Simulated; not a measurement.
**Structures of C₃N₄: which is lowest?**

Plane-wave DFT with scalar-relativistic PAW potentials, cutoff 420 eV, Γ-centred meshes chosen by cell and gap, Gaussian smearing with energies taken to zero width. Every cell was relaxed (cell and atoms) in a run of its own, within the symmetry of its start. Functional: PBE.

Relaxed structures (starts from databases or built by putting these elements on another compound's sites):
A. P6_3/m, 14 atoms in the computed cell, a = 6.448 Å, c = 2.422 Å; sites (symmetry × multiplicity) C m.. × 6, N -6.. × 2 + m.. × 6; start: database
B. R3m, 7 atoms in the computed cell, a = 4.782 Å, c = 11.637 Å; sites (symmetry × multiplicity) C .m × 9, N .m × 9 + 3m × 3; start: database

Q: Rank them by energy. Could pressure change the order?

A:
```csv
structure,group,E − E(lowest) (meV/atom),V (Å³/atom),gap on mesh (eV)
B,R3m,0.0,10.97,1.52
A,P6_3/m,202,6.23,3.26
```

B is lowest, 202 meV/atom under A. A is denser by 4.75 Å³/atom, so pressure favours it: ΔE/ΔV, with ΔE in eV and 1 eV/Å³ = 160.2 GPa, gives about 7 GPa for equal enthalpy if both cells were rigid, a rough figure since the two compress differently. Without a dispersion term the weakly bound lowest cell is too large, so ΔV and this pressure are artefacts in part: a slight pressure closes the gap between layers first. Other structures may lie lower than all of these, and vibrations aren't counted.

Of two timed runs behind this (PBE cell relaxation; inputs of 7 to 14 atoms), the shorter needed 23 s of wall time and the longer 2.3 min, on 2 to 4 threads of Arm Neoverse V1. Launch command of the longer: `dft run input.yaml --threads 2 --pin off --max-ram 5120MiB --backend cpu --events-out ev --progress --plain --runs-dir out`. The hosts were shared with other jobs. The program was a development build.
